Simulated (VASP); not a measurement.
# CsBr (Pm-3m) in VASP: single point with HSE06

Aim: the single point of CsBr with HSE06.

Program: VASP 6.6.1. These are calculated values, not measurements. Logs are shortened: lines on timing, memory, paths and dates and some standing lists are left out, and cuts for length are marked.

## Step 1: The cell of the first run

It takes space group Pm-3m (No. 221, cubic). The conventional cell has a = 4.243 Å, b = 4.243 Å, c = 4.243 Å, α = 90.00°, β = 90.00°, γ = 90.00°. Within 4.8 Å of Cs (site symmetry m-3m) lie 8 Br at 3.67 Å and 6 Cs at 4.24 Å. Within 4.8 Å of Br (site symmetry m-3m) lie 8 Cs at 3.67 Å and 6 Br at 4.24 Å.

## Step 2: Single point, HSE06

POSCAR

```
CsBr
1.0
    4.2426439300      0.0000000000      0.0000000000
    0.0000000000      4.2426439300      0.0000000000
    0.0000000000      0.0000000000      4.2426439300
Cs Br
1 1
Direct
    0.0000000000      0.0000000000      0.0000000000
    0.5000000000      0.5000000000      0.5000000000
```

INCAR.step1

```
  PREC = Accurate
  ENCUT = 520
  EDIFF = 1E-5
  ISMEAR = -1
  SIGMA = 0.01
  LREAL = F
  LASPH = T
  NELM = 80
  ALGO = Normal
  ISIF = 2
  LWAVE = T
  LCHARG = F
  NBANDS = 15
  GGA = PE
  LUSENCCL = F
```

INCAR.step2

```
  PREC = Accurate
  ENCUT = 520
  EDIFF = 1E-7
  ISMEAR = -1
  SIGMA = 0.01
  LREAL = F
  LASPH = T
  NELM = 80
  ALGO = Normal
  ISIF = 2
  LWAVE = F
  LCHARG = F
  GGA = PE
  LHFCALC = T
  HFSCREEN = 0.2079
  PRECFOCK = Normal
  NBANDS = 15
  ISTART = 1
  LUSENCCL = F
```

KPOINTS

```
Automatic mesh
0
Gamma
  3 3 3
  0.25 0.25 0.25
```

Potentials or basis: VASP PAW PBE potentials, release 64 (Cs_sv, Br).

Run with:

```sh
$ cat potpaw_PBE.64/Cs_sv/POTCAR potpaw_PBE.64/Br/POTCAR > POTCAR
$ cp INCAR.step1 INCAR
$ mpirun -np 1 vasp_std > vasp.out
$ cp INCAR.step2 INCAR
$ mpirun -np 1 vasp_std > vasp.out
```

OUTCAR:

```text
PREC = Accurate
   ENCUT = 520
   EDIFF = 1E-7
   ISMEAR = -1
   LREAL = F
   LASPH = T
   NELM = 80
   ISIF = 2
   GGA = PE
   LHFCALC = T
   HFSCREEN = 0.2079
   PRECFOCK = Normal
   ISTART = 1

 ion  position               nearest neighbor table
   1  0.000  0.000  0.000-
   2  0.500  0.500  0.500-

  LATTYP: Found a simple cubic cell.
 ALAT       =     4.2426439300

  Lattice vectors:

 A1 = (   4.2426439300,   0.0000000000,   0.0000000000)
 A2 = (   0.0000000000,   4.2426439300,   0.0000000000)
 A3 = (   0.0000000000,   0.0000000000,   4.2426439300)

Analysis of symmetry for initial positions (statically):
=====================================================================
 Subroutine PRICEL returns:
 Original cell was already a primitive cell.

 Routine SETGRP: Setting up the symmetry group for a
 simple cubic supercell.

 Subroutine GETGRP returns: Found 48 space group operations
 (whereof 48 operations were pure point group operations)
 out of a pool of 48 trial point group operations.

The static configuration has the point symmetry O_h .

Analysis of symmetry for dynamics (positions and initial velocities):
=====================================================================
 Subroutine PRICEL returns:
 Original cell was already a primitive cell.

 Routine SETGRP: Setting up the symmetry group for a
 simple cubic supercell.

 Subroutine GETGRP returns: Found 48 space group operations
 (whereof 48 operations were pure point group operations)
 out of a pool of 48 trial point group operations.

The dynamic configuration has the point symmetry O_h .

 Subroutine INISYM returns: Found 48 space group operations
 (whereof 48 operations are pure point group operations),
 and found     1 'primitive' translations

----------------------------------------------------------------------------------------

                                     Primitive cell

  volume of cell :      76.3677

  direct lattice vectors                    reciprocal lattice vectors
     4.242643930  0.000000000  0.000000000     0.235702080  0.000000000  0.000000000
     0.000000000  4.242643930  0.000000000     0.000000000  0.235702080  0.000000000
     0.000000000  0.000000000  4.242643930     0.000000000  0.000000000  0.235702080

[... 81 lines left out ...]
   EMIN   =  10.00;   EMAX   =-10.00  energy-range for DOS
   EFERMI =   0.00;   METHOD = LEGACY
   ISMEAR =    -1;   SIGMA  =   0.01  broadening in eV -4-tet -1-fermi 0-gaus
   EFERMI_NEDOS =   21; number of points for ismear=-14 and -15
   IALGO  =     38    algorithm
   IMIX   =      1    mixing-type and parameters
     AMIX     =   0.40;   BMIX     =  1.00
     AMIX_MAG =   1.60;   BMIX_MAG =  1.00
  volume/ion in A,a.u.               =      38.18       257.68
  Fermi-wavevector in a.u.,A,eV,Ry     =   0.972325  1.837428 12.863172  0.945416
  Thomas-Fermi vector in A             =   2.102615
   LORBIT       =      0    0 simple, 1 ext, 2 COOP (PROOUT), +10 PAW based schemes
   GGA     = PE    functional components
   LHFCALC =     T    Hartree Fock is set to
   PRECFOCK=normal    Normal, Fast or Accurate (Low or Medium for compatibility)
   ENCUT4O =  -1.0   cutoff for four orbital integrals eV
   NKREDX  =     1    reduce k-point grid by
   NKREDY  =     1    reduce k-point grid by
   NKREDZ  =     1    reduce k-point grid by
   AEXX    =    0.2500 exact exchange contribution
   HFSCREEN=    0.2079 screening length (either q_TF or 0.3 A-1)
   HFSCREENC=   0.2079 screening length for correlation (either q_TF or 0.3 A-1)
   ENCUTFOCK=  -1.0 apply spherical cutoff to Coloumb kernel
   IVDW    =     0    specifies the selected vdW correction
   LEPSILON=     F    determine dielectric tensor
   LRPA    =     F    only Hartree local field effects (RPA)
 non-spin polarized calculation
  energy-cutoff  :      520.00
  volume of cell :       76.37
 maximum number of plane-waves:      2070
  NGX = 24; NGY = 24; NGZ = 24

 number of electron      15.9999996 magnetization

 Free energy of the ion-electron system (eV)
  ---------------------------------------------------
  ext. energy  EPLUGINS =         0.00000000
  ---------------------------------------------------
  free energy    TOTEN  =        -6.97694456 eV

  energy without entropy =       -6.97694456  energy(sigma->0) =       -6.97694456

 E-fermi :  -0.7453     XC(G=0):  -6.8597

 val. band max:       -1.0573431806   @ k =   0.0833   0.0833   0.0833
 cond. band min:       5.3509055550   @ k =   0.0833   0.0833   0.0833
 fundamental gap:      6.4082487357
 Fermi energy:        -0.7452636462

 k-point     1 :       0.0833    0.0833    0.0833
  band No.  band energies     occupation
      1     -22.0353      2.00000
      2     -14.4412      2.00000
      3      -7.6506      2.00000
      4      -7.6506      2.00000
      5      -7.5793      2.00000
      6      -1.2442      2.00000
      7      -1.0573      2.00000
      8      -1.0573      2.00000
      9       5.3509      0.00000
     10       5.3711      0.00000
     11       5.3711      0.00000
     12       9.3535      0.00000
     13       9.3535      0.00000
     14       9.9977      0.00000
[... 149 lines left out ...]
      2     -14.3780      2.00000
      3      -7.8768      2.00000
      4      -7.8768      2.00000
      5      -7.7904      2.00000
      6      -1.5834      2.00000
      7      -1.5834      2.00000
      8      -1.5776      2.00000
      9       7.3507      0.00000
     10       7.3753      0.00000
     11       7.3753      0.00000
     12       7.9693      0.00000
     13       8.3429      0.00000
     14       8.3429      0.00000
     15      12.8533      0.00000

------------------------ aborting loop because EDIFF is reached ----------------------------------------

  FORCE on cell =-STRESS in cart. coord.  units (eV):
  Direction    XX          YY          ZZ          XY          YZ          ZX
  --------------------------------------------------------------------------------------
  -------------------------------------------------------------------------------------
  Total        0.6259120      0.6259120      0.6259120     -0.0000000     -0.0000000      0.0000000
  in kB       13.1314922     13.1314922     13.1314922     -0.0000000     -0.0000000      0.0000000
  external PRESSURE =      13.1314922 kB  Pullay stress =       0.0000000 kB

 VOLUME and BASIS-vectors are now :
 -----------------------------------------------------------------------------
  energy-cutoff  :      520.00
  volume of cell :       76.37
      direct lattice vectors                 reciprocal lattice vectors
     4.242643930  0.000000000  0.000000000     0.235702080  0.000000000  0.000000000
     0.000000000  4.242643930  0.000000000     0.000000000  0.235702080  0.000000000
     0.000000000  0.000000000  4.242643930     0.000000000  0.000000000  0.235702080

 POSITION                                       TOTAL-FORCE (eV/Angst)
 -----------------------------------------------------------------------------------
      0.00000      0.00000      0.00000         0.000000      0.000000      0.000000
      2.12132      2.12132      2.12132         0.000000      0.000000      0.000000
 -----------------------------------------------------------------------------------
    total drift:                               -0.000000      0.000000     -0.000000

  FREE ENERGIE OF THE ION-ELECTRON SYSTEM (eV)
  ---------------------------------------------------
  free  energy   TOTEN  =        -6.9769445579 eV

  energy  without entropy=       -6.9769445579  energy(sigma->0) =       -6.97694456
```

It took 22 min on 1 × NVIDIA H100 80GB with 1 thread of AMD EPYC 7R13 (Zen 3), shared host; peak memory 1.2 GiB.

What came out:

```
Free energy            : -6.9769 eV
Pressure               : 1.3 GPa
Band gap on the k mesh : 6.41 eV
```

Caveat: the PAW data sets were made with another functional, which shifts forces and pressure a little; spin-orbit coupling is left out, which moves the levels of the heavy elements; a shifted mesh leaves out Γ, where band edges can lie.
